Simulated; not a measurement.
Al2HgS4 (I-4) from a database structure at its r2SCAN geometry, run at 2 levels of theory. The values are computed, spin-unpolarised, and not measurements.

The DDH-PBE0 input:
```yaml
crystal:
  lattice:
    - [-2.7900827619, 2.7900827619, 5.1175052139]
    - [2.7900827619, -2.7900827619, 5.1175052139]
    - [2.7900827619, 2.7900827619, -5.1175052139]
  atoms:
    - { symbol: Al, position: [0.25, 0.75, 0.5] }
    - { symbol: Al, position: [0.5, 0.5, 0.0] }
    - { symbol: Hg, position: [0.0, 0.0, 0.0] }
    - { symbol: S, position: [0.1447434796, 0.5979062942, 0.0130998824] }
    - { symbol: S, position: [0.5848064118, 0.1316435972, 0.9869001176] }
    - { symbol: S, position: [0.4020937058, 0.4151935882, 0.5468371854] }
    - { symbol: S, position: [0.8683564028, 0.8552565204, 0.4531628146] }
  host: atoms
kpoints:
  mp_grid: { grid: [4, 4, 4] }
  band_path:
    path:
      - [0.0, 0.0, 0.0]
      - [0.0, 0.0, 0.5]
      - [0.25, 0.25, 0.25]
      - [0.0, 0.5, 0.0]
      - [0.5, 0.5, -0.5]
      - [0.3243117678, 0.6756882322, -0.3243117678]
      - [-0.3243117678, 0.3243117678, 0.3243117678]
      - [-0.1486235356, 0.1486235356, 0.5]
      - [0.5, 0.5, -0.1486235356]
      - [0.234375, -0.239583, -0.34375]
    npoints: 1
hamiltonian:
  xc:
    exchange: pbe
    correlation: pbe
    exx: { coeff: inverse_dielectric }
scf:
  occupations: { method: fixed }
  n_extra_bands: 5
output:
  forces: true
  stress: true
  eigenvalues: true
  write_density: true
  write_potential: true
  elf: true
  volumetric_format: npy
```

Main results, then, where recorded, the levels near the gap in eV from the Fermi energy (columns number the bands from 0), one row a point of the path (Γ, X, P, N, M, S, S₀, R, G, (0.234, -0.240, -0.344)):
```
Crystal: 7 atoms, lattice volume = 159.350 Å³
Symmetry: 4 space group operations
Space group: I-4 (ITA 82)
```
```
ε∞ on k-mesh 4×4×4 of a primitive cell: xx 5.8698, yy 5.8698, zz 5.4128; 3/Tr ε∞, of that cell with its empty space = 0.17490353536955916
Basis set: ecut = 420 eV, 3097 PW (Γ)
k-points: 14 of 64 (time reversal used)
SCF 1 stopped early in 2 iterations: F = -18502.501283 eV  dr2 = 4.45e-4
Exchange kernel: α = 0.1749, full range, Wigner–Seitz truncation, v(0) = 16276.1618 eV·Å³, q-mesh 4×4×4
SCF 2 stopped early in 6 iterations: F = -18505.905307 eV  dr2 = 1.67e-6
hybrid outer 1: dexx = +1.020e-2 eV, tail = 1.13e-5 eV
SCF 3 converged in 4 iterations: F = -18505.905299 eV  dr2 = 1.11e-9
hybrid outer 2: dexx = +1.127e-7 eV, tail = 5.29e-9 eV, Δε = 9.83e-4 eV, ΔF = 9.28e-4 eV/Å
Free energy (F): -18505.905299 eV
Fermi energy:    3.896859 eV
--- Forces (eV/Å), atoms counted from 1 ---
  atom   1  Al      0.00000      0.00000      0.00000
  atom   2  Al      0.00000      0.00000      0.00000
  atom   3  Hg      0.00000      0.00000      0.00000
  atom   4  S       0.02577    -0.03630      0.00839
  atom   5  S     -0.02577      0.03630      0.00839
  atom   6  S     -0.03630    -0.02577    -0.00839
  atom   7  S       0.03630      0.02577    -0.00839
--- Stress (GPa, compression-positive) ---
        0.377492       0.000002       0.000000
       -0.000002       0.377492       0.000000
        0.000000       0.000000       0.412073
  P = ⅓ Tr σ = 0.3890 GPa (3.890 kbar)
```
```tsv
band_20	band_21	band_22	band_23	band_24	band_25	band_26	band_27
-1.206	-1.206	-0.050	-0.039	-0.039	3.351	4.842	5.915
-1.110	-0.417	-0.386	-0.216	0.000	3.883	5.919	6.259
-1.161	-0.503	-0.446	-0.340	-0.147	4.083	6.071	6.114
-1.650	-1.012	-0.844	-0.364	-0.111	5.144	6.334	6.551
-1.091	-1.091	-0.877	-0.398	-0.398	4.210	5.099	5.099
-1.333	-1.194	-0.977	-0.316	0.032	4.979	5.552	5.960
-1.333	-1.194	-0.977	-0.316	0.032	4.979	5.552	5.960
-1.282	-0.547	-0.412	-0.396	-0.051	4.224	6.045	6.455
-1.282	-0.547	-0.412	-0.396	-0.051	4.224	6.045	6.455
-1.321	-1.098	-1.010	-0.277	0.061	5.043	5.940	6.134
```

With DDH-PBE0 the valence top lies at k = (0.234, -0.240, -0.344) and the conduction bottom at Γ, 3.29 eV higher; the smallest vertical gap, at Γ, is 3.39 eV.

PBE0. Against the first input these blocks differ (the band path and keys that only write files left aside):
```yaml
hamiltonian:
  xc: pbe0
```
(crystal.host left out)

```
Basis set: ecut = 420 eV, 3097 PW (Γ)
k-points: 14 of 64 (time reversal used)
SCF 1 stopped early in 3 iterations: F = -18502.498339 eV  dr2 = 4.44e-5
Exchange kernel: α = 0.2500, full range, Wigner–Seitz truncation, v(0) = 16276.1618 eV·Å³, q-mesh 4×4×4
SCF 2 stopped early in 6 iterations: F = -18507.415368 eV  dr2 = 6.09e-6
hybrid outer 1: dexx = +2.852e-2 eV, tail = 4.93e-5 eV
SCF 3 converged in 4 iterations: F = -18507.415374 eV  dr2 = 5.52e-9
hybrid outer 2: dexx = +1.330e-6 eV, tail = 3.82e-8 eV, Δε = 2.06e-3 eV, ΔF = 2.11e-3 eV/Å
Free energy (F): -18507.415374 eV
Fermi energy:    3.565533 eV
--- Forces (eV/Å), atoms counted from 1 ---
  atom   1  Al      0.00000      0.00000      0.00000
  atom   2  Al      0.00000      0.00000      0.00000
  atom   3  Hg      0.00000      0.00000      0.00000
  atom   4  S       0.06137    -0.00832      0.04040
  atom   5  S     -0.06137      0.00832      0.04040
  atom   6  S     -0.00832    -0.06137    -0.04040
  atom   7  S       0.00832      0.06137    -0.04040
--- Stress (GPa, compression-positive) ---
       -0.169632       0.000003       0.000000
       -0.000003      -0.169632       0.000000
        0.000000       0.000000      -0.114673
  P = ⅓ Tr σ = -0.1513 GPa (-1.513 kbar)
```
```tsv
band_20	band_21	band_22	band_23	band_24	band_25	band_26	band_27
-1.229	-1.229	-0.040	-0.029	-0.029	3.894	5.352	6.482
-1.126	-0.412	-0.401	-0.210	0.000	4.447	6.490	6.840
-1.187	-0.499	-0.460	-0.332	-0.154	4.651	6.648	6.689
-1.691	-1.032	-0.857	-0.363	-0.111	5.737	6.905	7.123
-1.112	-1.112	-0.894	-0.400	-0.400	4.776	5.617	5.617
-1.355	-1.219	-1.004	-0.319	0.040	5.563	6.092	6.511
-1.355	-1.219	-1.004	-0.319	0.040	5.563	6.092	6.511
-1.309	-0.554	-0.416	-0.398	-0.047	4.789	6.615	7.046
-1.309	-0.554	-0.416	-0.398	-0.047	4.789	6.615	7.046
-1.340	-1.124	-1.035	-0.279	0.069	5.632	6.490	6.695
```

The PBE0 gap is indirect, 3.83 eV (k = (0.234, -0.240, -0.344) to Γ), below the direct gap of 3.92 eV at Γ. The mean stress, -0.2 GPa, is small, and the program warns that its thresholds are loose for a hybrid's stress.

Totals of different functionals can't be compared.

Spin-orbit coupling is left out; in compounds of Pb, Bi, Tl or Hg it can lower a gap by up to about 1 eV, split its edges or invert the bands.

The meshes of the hybrids are coarse, so their gaps aren't converged to the digits shown.

Time and hardware: 6 timed runs behind this (inputs of 7 atoms) needed 12 s to 3.6 min of wall time each (median 44 s), on 2 threads of AMD EPYC 7R13 (Zen 3), plus one NVIDIA H100 GPU for 2 of the runs. Among them: PBE band structure, 12 s on 2 threads; PBE relaxation, 22 s on 2 threads; PBE0 single point, 42 s on one NVIDIA H100 GPU, with 2 threads; r2SCAN relaxation, 46 s on 2 threads. Launch command of the longest: `dft run input.yaml --threads 2 --pin off --max-ram 29491MiB --backend cpu --events-out ev --progress --plain --runs-dir out`. This isn't a like-for-like benchmark. The machines were shared with other jobs. The program was a development build.
